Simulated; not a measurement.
The system is ZnSe.

```
Se Zn
1.0
     4.10770    0.00000    0.00000
     0.00000    4.10770    0.00000
     0.00000    0.00000    6.07035
Se Zn
2 2
Cartesian
  2.0539 0.0000 4.5753
  0.0000 2.0539 1.4950
  2.0539 2.0539 0.0000
  0.0000 0.0000 0.0000
```

Measurements of this composition are mostly on another form, of space group No. 216.

| Quantity | Value |
| --- | --- |
| Program | unnamed code |
| Task | single point |
| Functional | PBE |
| Potentials or basis | built-in PAW |
| Cutoff | 420 eV (not typed: the program's choice for these potentials) |
| k mesh | 7 × 7 × 5 |
| Occupations | fermi-dirac, width 0.05 eV |
| Spin | no spin polarisation |

On this cell: pressure -0.2 GPa; largest force 0.088 eV/Å; band gap on the k mesh 1.95 eV, direct.

The same run follows on a disturbed copy (atoms moved at random, drawn with an rms of 0.05 Å):

```
Se Zn
1.0
     4.10770    0.00000    0.00000
     0.00000    4.10770    0.00000
     0.00000    0.00000    6.07035
Se Zn
2 2
Cartesian
  2.0351 0.0432 4.6087
  0.0270 2.0830 1.5137
  2.0745 2.0387 -0.0018
  -0.0168 -0.0056 0.0080
```

Task: What does the disturbed cell give?

Result: The energy moves by +2.8 meV/atom; pressure 0.1 GPa; largest force 0.292 eV/Å; band gap on the k mesh 1.93 eV, direct.

Forces on the atoms (eV/Å):
```
Se   0.027 -0.183 -0.173
Se  -0.040 -0.068 -0.192
Zn  -0.033  0.194  0.216
Zn   0.046  0.057  0.150
```

Stress tensor (GPa, compression positive):
```
-0.05  0.00 -0.15
 0.00  0.16  0.25
-0.15  0.25  0.19
```

Caveats: odd divisions of the mesh miss points on the zone boundary, where band edges often lie, so the gap on the mesh can be too wide.

A k mesh can miss the band edges.

Of two timed runs behind this (PBE single point; inputs of 4 atoms), the shorter took 6.9 s of wall time and the longer 33 s, on 2 threads of Intel Xeon at 2.5 GHz (Skylake/Cascade Lake). Launch command: `dft run input.yaml --threads 2 --pin off --max-ram 5120MiB --backend cpu --events-out ev --progress --plain --runs-dir out`. The hosts were shared with other jobs. The program was a development build.
